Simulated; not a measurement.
**Telling polymorphs of CaH8Cl2O4 apart by ³⁵Cl**

The numbers come from a DFT calculation (PBE, plane waves and PAW, scalar-relativistic, 420 eV cutoff). Q(³⁵Cl) = -81.12 mb, I = 3/2. The cells come from the Materials Project (computed, not necessarily observed phases), with the atoms as given. Forces reach 0.4 eV/Å in them. Spin–orbit coupling is left out.

Q: Rank the structures by their largest ³⁵Cl |C_Q|, smallest first.
A. P2_1/c, 30 atoms in the cell run; Cl site: 1 Ca at 2.80 Å; also 4 H at 2.20–2.24 Å
B. P-1, 30 atoms in the cell run; Cl sites: (1) 4 H at 2.14–2.34 Å; also 1 Ca at 2.91 Å. (2) 2 H at 2.19–2.23 Å, angle 76°; also 2 Ca at 2.92 Å.

A: A (3.18 MHz), B (5.81 MHz).

Of two timed runs behind this, the shorter needed 38 s of wall time and the longer 47 s, on one thread of Arm Neoverse V1 or Intel Xeon Platinum 8559C (Emerald Rapids). Shared hosts; development build.
